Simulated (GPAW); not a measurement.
# ZrS2 (P-3m1) in GPAW: further runs

Aim: see how the results for ZrS2 move with the level of theory and the settings. Levels: LDA, C09-vdW, SOGGA. Tasks: band structure, equation of state.

Everything below comes from runs of GPAW 26.7.0. Logs are shortened: lines on timing, memory, paths and dates and some standing lists are left out, and cuts for length are marked. The log counts tension as positive stress, the text compression.

**What was measured.**

“Stress-Tuned Optical Transitions in Layered 1T-MX2 (M= Hf, Zr, Sn; X= S, Se) Crystals”, 2022, arxiv:2210.12074 quotes, for a bulk crystal of ZrS2: band gap 1.68 eV (indirect).

The runs below are set against these values where they give the same quantity.

### Step 1. The crystal as given

It takes space group P-3m1 (No. 164, trigonal). Conventional cell: a = 3.691 Å, b = 3.691 Å, c = 6.041 Å, α = 90.00°, β = 90.00°, γ = 120.00°. Around Zr (site symmetry -3m) lie 6 S at 2.57 Å. Around S (site symmetry 3m) lie 3 Zr at 2.57 Å.

The cell is a database's computed one.

### Step 2. Band structure, LDA, spin-orbit coupling, no magnetisation

File run.py:

```python
import numpy as np
from ase.dft.bandgap import bandgap
from ase.io import read, write
from ase.units import GPa
from gpaw import GPAW, PW
from gpaw.spinorbit import soc_eigenstates

atoms = read('ZrS2.cif')

calc = GPAW(mode=PW(600),
            xc='LDA',
            kpts={'size': (6, 6, 3), 'gamma': True},
            occupations={'name': 'fermi-dirac', 'width': 0.05},
            nbands=24,
            convergence={'density': 1e-05, 'energy': 1e-05},
            maxiter=150,
            txt='gpaw.txt')
atoms.calc = calc
energy = atoms.get_potential_energy()
forces = atoms.get_forces()
stress = atoms.get_stress()
calc.write('gs.gpw')
write('result.traj', atoms)
print(f'Energy: {energy:.6f} eV')
print('Forces (eV/A):')
print(forces.round(4))
print('Stress (GPa):', (stress / GPa).round(3))
print('Fermi level:', round(calc.get_fermi_level(), 4), 'eV')
print(f'Gap: {bandgap(calc)[0]:.4f} eV, direct: {bandgap(calc, direct=True)[0]:.4f} eV')

path = atoms.cell.bandpath('GMKGALHA,LM,KH', npoints=80, eps=1e-4)
bs_calc = calc.fixed_density(kpts=path, symmetry='off', nbands=39,
                             convergence={'bands': 'CBM+6.0', 'eigenstates': 1e-6}, txt='bands.txt')
bs = bs_calc.band_structure()
bs.write('bs.json')
print(f'Gap on the path: {bandgap(bs_calc)[0]:.4f} eV')

soc = soc_eigenstates(bs_calc, theta=90, phi=45)
np.savetxt('soc_bands.dat', soc.eigenvalues(), fmt='%.4f')
mesh = soc_eigenstates('gs.gpw', theta=90, phi=45)
np.savetxt('soc_mesh.dat', mesh.eigenvalues(), fmt='%.4f')
print('Fermi level with spin-orbit coupling:', round(mesh.fermi_level, 4), 'eV')
```

File ZrS2.cif:

```cif
data_ZrS2
_cell_length_a 3.69138255
_cell_length_b 3.69138255
_cell_length_c 6.04107701
_cell_angle_alpha 90.00000000
_cell_angle_beta 90.00000000
_cell_angle_gamma 120.00000000
_space_group_name_H-M_alt 'P-3m1'
_space_group_name_Hall '-P 3 2"'
_space_group_IT_number 164
loop_
_space_group_symop_operation_xyz
'x,y,z'
'-x,-y,-z'
'-y,x-y,z'
'y,-x+y,-z'
'-x+y,-x,z'
'x-y,x,-z'
'y,x,-z'
'-y,-x,z'
'x-y,-y,-z'
'-x+y,y,z'
'-x,-x+y,-z'
'x,x-y,z'
loop_
_atom_site_label
_atom_site_type_symbol
_atom_site_symmetry_multiplicity
_atom_site_Wyckoff_symbol
_atom_site_fract_x
_atom_site_fract_y
_atom_site_fract_z
_atom_site_occupancy
Zr1 Zr 1 a 0.0000000000 0.0000000000 0.0000000000 1
S1 S 2 d 0.3333333333 0.6666666667 0.2379099700 1
```

Potentials or basis: the program's PAW data sets (release 1.2.1) made for this functional, pw.

On the command line:

```
$ OMP_NUM_THREADS=1 python run.py
```

gpaw.txt:

```text
__  _  _
 | _ |_)|_||  |
 |__||  | ||/\| - 26.7.0

Input parameters:
  mode=PW(ecut=600.0),
  convergence={'density': 1e-05, 'energy': 1e-05},
  kpts=MonkhorstPack(size=(6, 6, 3), gamma=True),
  maxiter=150,
  nbands=24,
  occupations=Occupations(name='fermi-dirac', width=0.05),
  xc=XC(name='LDA')

Diagonalizing LCAO Hamiltonian
Converting LCAO to pw mode

            S

        S

       Zr

Atoms  # Å, Bohr magnetons
|   | symbol |         x |        y |        z |    initial magnetic moments |
|---|--------|-----------|----------|----------|-----------------------------|
| 0 |     Zr |  0.000000 | 0.000000 | 0.000000 | ( 0.0000,  0.0000,  0.0000) |
| 1 |      S | -0.000000 | 2.131221 | 1.437232 | ( 0.0000,  0.0000,  0.0000) |
| 2 |      S |  1.845691 | 1.065610 | 4.603845 | ( 0.0000,  0.0000,  0.0000) |

Unit cell  # Å
| periodic |         x |        y |        z |  lengths |     angles |
|----------|-----------|----------|----------|----------|------------|
|      yes |  3.691383 | 0.000000 | 0.000000 | 3.691383 |  90.000000 |
|      yes | -1.845691 | 3.196831 | 0.000000 | 3.691383 |  90.000000 |
|      yes |  0.000000 | 0.000000 | 6.041077 | 6.041077 | 120.000000 |

Number of symmetries: 12
Symmetry operations  # r_c * U_cc + t_c -> r_c
|    | kind |            matrix            |
|----|------|------------------------------|
|  0 |  σ   |  1, 1, 0,  0,-1, 0,  0, 0, 1 |
|  1 |  S6  |  1, 1, 0, -1, 0, 0,  0, 0,-1 |
|  2 |  E   |  1, 0, 0,  0, 1, 0,  0, 0, 1 |
|  3 |  C2  |  1, 0, 0, -1,-1, 0,  0, 0,-1 |
|  4 |  C2  |  0, 1, 0,  1, 0, 0,  0, 0,-1 |
|  5 |  C3  |  0, 1, 0, -1,-1, 0,  0, 0, 1 |
|  6 |  S6  |  0,-1, 0,  1, 1, 0,  0, 0,-1 |
|  7 |  σ   |  0,-1, 0, -1, 0, 0,  0, 0, 1 |
|  8 |  σ   | -1, 0, 0,  1, 1, 0,  0, 0, 1 |
|  9 |  i   | -1, 0, 0,  0,-1, 0,  0, 0,-1 |
| 10 |  C3  | -1,-1, 0,  1, 0, 0,  0, 0, 1 |
| 11 |  C2  | -1,-1, 0,  0, 1, 0,  0, 0,-1 |

BZ-sampling:
  Number of BZ points: 108
  Number of IBZ points: 17

  Monkhorst-Pack size: [6, 6, 3]
  Monkhorst-Pack shift: [0.08333333333333333, 0.08333333333333333, 0.0]

K-points  # in reciprocal-cell coordinates
|     |                                coordinates |     weight |
|-----|--------------------------------------------|------------|
|   0 | (  0.00000000,   0.00000000,   0.00000000) | 0.00925926 |
|   1 | (  0.00000000,   0.00000000,   0.33333333) | 0.01851852 |
|   2 | (  0.16666667,   0.00000000,  -0.33333333) | 0.05555556 |
|   3 | (  0.16666667,   0.00000000,   0.00000000) | 0.05555556 |
|   4 | (  0.16666667,   0.00000000,   0.33333333) | 0.05555556 |
|   5 | (  0.33333333,  -0.16666667,   0.00000000) | 0.05555556 |
|   6 | (  0.33333333,  -0.16666667,   0.33333333) | 0.11111111 |
|   7 | (  0.33333333,   0.00000000,  -0.33333333) | 0.05555556 |
|   8 | (  0.33333333,   0.00000000,   0.00000000) | 0.05555556 |
|   9 | (  0.33333333,   0.00000000,   0.33333333) | 0.05555556 |
| ... |                                            |            |
|  16 | (  0.50000000,   0.50000000,   0.33333333) | 0.05555556 |

Plane wave coefficients: 2418
Cutoff: 600.0 eV

Spin-components: 1 (collinear spins)
Bands:           24
Projectors:      16
Spin-degeneracy: 2
Datatype:        complex128

Parallelization:
  kpt:    1
  domain: 1
  band:   1

Density:
  Valence electrons: 24.0
  Components: 1
  Grid points: [21 21 35]
  Charge: 0.0  # |e|

Potential:
  Grid points: [21 21 35]

species:
  Zr:
    name:    Zirconium
    Z:       40.0
    valence: 12
    core:    28
    charge:  0.0  # [|e|]
    compensation charges:
      type: gauss
      rc: 0.40  # [Å]
      lmax: 2
    cutoffs:
      filter: 2.39  # [Å]
      core: 1.59  # [Å]
    projectors
    | kind |    occ | energy [eV] | rcut [Å] |
    |------|--------|-------------|----------|
    |   4s |  2.000 |     -54.491 |    1.323 |
    |   5s |  2.000 |      -4.587 |    1.323 |
    |   4p |  6.000 |     -32.510 |    1.334 |
    |   5p |  0.000 |      -1.548 |    1.334 |
    |   4d |  2.000 |      -3.736 |    1.244 |
    |    d |        |      23.475 |    1.244 |

    Using partial waves for Zr as LCAO basis

  S:
    name:    Sulfur
    Z:       16.0
    valence: 6
    core:    10
    charge:  0.0  # [|e|]
    compensation charges:
      type: gauss
      rc: 0.24  # [Å]
      lmax: 2
    cutoffs:
      filter: 1.77  # [Å]
      core: 1.66  # [Å]
    projectors
    | kind |    occ | energy [eV] | rcut [Å] |
    |------|--------|-------------|----------|
    |   3s |  2.000 |     -17.278 |    0.974 |
    |   3p |  4.000 |      -7.106 |    0.979 |
    |    s |        |       9.933 |    0.974 |
    |    p |        |      20.105 |    0.979 |
    |    d |        |       0.000 |    0.900 |

    Using partial waves for S as LCAO basis

Reference energy: -119435.730582  # eV

eigensolver:
  PPCG
  Converge bands: occupied
  niter=2

density mixing:
  MSR1-Mixer
  Pratt-step length: 0.05
  Maximum mixing coefficient: 0.75
  Old densities: 10
  SVD Regularization: 0.005
  Good broyden scale: 1.0
  Trust region scale: 1.0
  Backstep threshold: 4.0
  History deletion threshold: 6.0
  Fourier metric: weight=20.0, sigma=0.015

occupation numbers:
  Fermi-Dirac:
    width: 0.0500  # eV

poisson solver:
  ecut: 4800.0  # eV

xc functional:
  name: None

convergence criteria:
[... 6 lines left out ...]
|iter     | |      energy | eigst |  dens |
|---------|-|-------------|-------|-------|
|iter:   1| |  -23.037608 | +0.20 |       |
|iter:   2| |  -22.866783 | -1.49 | -1.04 |
|iter:   3| |  -22.278297 | -1.19 | -1.09 |
|iter:   4| |  -22.257248 | -2.26 | -1.57 |
|iter:   5| |  -22.248527 | -2.90 | -1.83 |
|iter:   6| |  -22.245736 | -3.71 | -2.06 |
|iter:   7| |  -22.245735 | -5.29 | -3.30 |
|iter:   8| |  -22.245735c| -6.60 | -3.75 |
|iter:   9| |  -22.245735c| -7.51c| -4.82 |
|iter:  10| |  -22.245735c| -8.10c| -5.44c|

Converged in 10 steps
Energy contributions relative to reference atoms: (reference = -119435.730582)

Energy contributions:
  Kinetic:          12.520436
  Coulomb:         -16.904213
  Zero:              0.478906
  External:          0.000000
  Xc:              -18.340860
  Entropy:          -0.000006
  Spinorbit:         0.000000
  ----------------------------
  Free energy:     -22.245739
  Extrapolated:    -22.245735

dipole moment: (-6.750193, -11.691677, -22.093854)  # |e|*Ang

Fermi level: 4.803
Eigenvalues  # (at kpt = [0.000, 0.000, 0.000])
| band index |      eig [eV] | occ [0-2] |
|------------|---------------|-----------|
|          0 |       -44.527 |     2.000 |
|        ... |               |           |
|          4 |        -8.219 |     2.000 |
|          5 |        -6.796 |     2.000 |
|          6 |         0.062 |     2.000 |
|          7 |         1.557 |     2.000 |
|          8 |         1.557 |     2.000 |
|          9 |         4.255 |     2.000 |
[... 8 lines left out ...]
|         18 |        10.052 |     0.000 |
|         19 |        13.768 |     0.000 |
|        ... |               |           |
|         23 |        18.108 |     0.000 |

Gap: 1.013 eV
Transition (v -> c):
  (s=0, k=3, n=11, [0.17, 0.00, 0.00]) -> (s=0, k=16, n=12, [0.50, 0.50, 0.33])
Direct/indirect transitions are different
Direct gap: 1.524 eV
Transition at: (s=0, k=0, n=11, [0.00, 0.00, 0.00])

Forces  # eV/Ang
|        x |        y |        z |
|----------|----------|----------|
| -0.00000 | -0.00000 |  0.00000 |  # Zr   0
| -0.00000 |  0.00000 | -0.35024 |  # S    1
|  0.00000 |  0.00000 |  0.35024 |  # S    2

Stress tensor  # eV/Ang^3
|         x |         y |         z |
|-----------|-----------|-----------|
|  0.034017 | -0.000000 |  0.000000 |
| -0.000000 |  0.034017 | -0.000000 |
|  0.000000 | -0.000000 |  0.023790 |

# Writing to gs.gpw (mode='')
```

stdout:

```text
Energy: -22.245735 eV
Forces (eV/A):
[[-0.     -0.      0.    ]
 [-0.      0.     -0.3502]
 [ 0.      0.      0.3502]]
Stress (GPa): [ 5.45   5.45   3.812 -0.     0.    -0.   ]
Fermi level: 4.803 eV
Gap: 1.0131 eV, direct: 1.5240 eV
Gap on the path: 0.9053 eV
Fermi level with spin-orbit coupling: 4.807 eV
```

bands.txt:

```text
Diagonalizing LCAO Hamiltonian
Converting LCAO to pw mode
convergence criteria:
- Maximum integral of absolute [eigenst]ate change: 1e-06 eV^2 / valence electron
maximum number of iterations: 150

SCF iterations
|iter     | |      energy | eigst |  dens |
|---------|-|-------------|-------|-------|
|iter:   1| |             | +0.94 |       |
[... 85 lines left out ...]
         [0.5       , 0.        , 0.        ],
         [0.33333333, 0.33333333, 0.        ],
         [0.33333333, 0.33333333, 0.08333333],
         [0.33333333, 0.33333333, 0.16666667],
         [0.33333333, 0.33333333, 0.25      ],
         [0.33333333, 0.33333333, 0.33333333],
         [0.33333333, 0.33333333, 0.41666667],
         [0.33333333, 0.33333333, 0.5       ]])),
  maxiter=150,
  nbands=39,
  occupations=Occupations(name='fermi-dirac', width=0.05),
  symmetry=Symmetry(point_group=False, time_reversal=False),
  xc=XC(name='LDA')
```

Wall time 70 s (1 thread of Arm Neoverse V2, shared host); peak memory 0.38 GiB.

Results:

- Free energy: -22.2457 eV
- Pressure: -4.9 GPa
- Largest force: 0.350 eV/Å
- Band gap on the k mesh: 0.99 eV, indirect (least direct gap 1.49 eV)
- Band gap along the path: 0.90 eV, indirect (least direct gap 1.49 eV)

Forces on the atoms (eV/Å):
```
Zr   0.000  0.000  0.000
S    0.000  0.000 -0.350
S    0.000  0.000  0.350
```

Levels at the corners of the path, in eV from the valence-band top:
```
point  band 22  band 23  band 24  band 25  band 26  band 27
    Γ    -0.04    -0.03    -0.03     1.46     1.46     1.47
    M    -1.70    -1.17    -1.17     1.08     1.08     3.12
    K    -1.99    -1.43    -1.43     2.06     2.06     3.05
    Γ    -0.04    -0.03    -0.03     1.46     1.46     1.47
    A    -0.23    -0.14    -0.14     1.44     1.44     1.44
    L    -0.99    -0.78    -0.78     0.90     0.90     3.11
    H    -1.76    -1.75    -1.75     2.16     2.16     2.78
    A    -0.23    -0.14    -0.14     1.44     1.44     1.44
    L    -0.99    -0.78    -0.78     0.90     0.90     3.11
    M    -1.70    -1.17    -1.17     1.08     1.08     3.12
    K    -1.99    -1.43    -1.43     2.06     2.06     3.05
    H    -1.76    -1.75    -1.75     2.16     2.16     2.78
```

Caveat: spin-orbit coupling was added after a scalar SCF, so levels and gaps hold it while energy, forces, pressure and moments don't; this program's spin-orbit splittings come out too wide for heavy elements; the mesh misses the band edges, which the band path finds closer together.

[end of part 1 of 2]
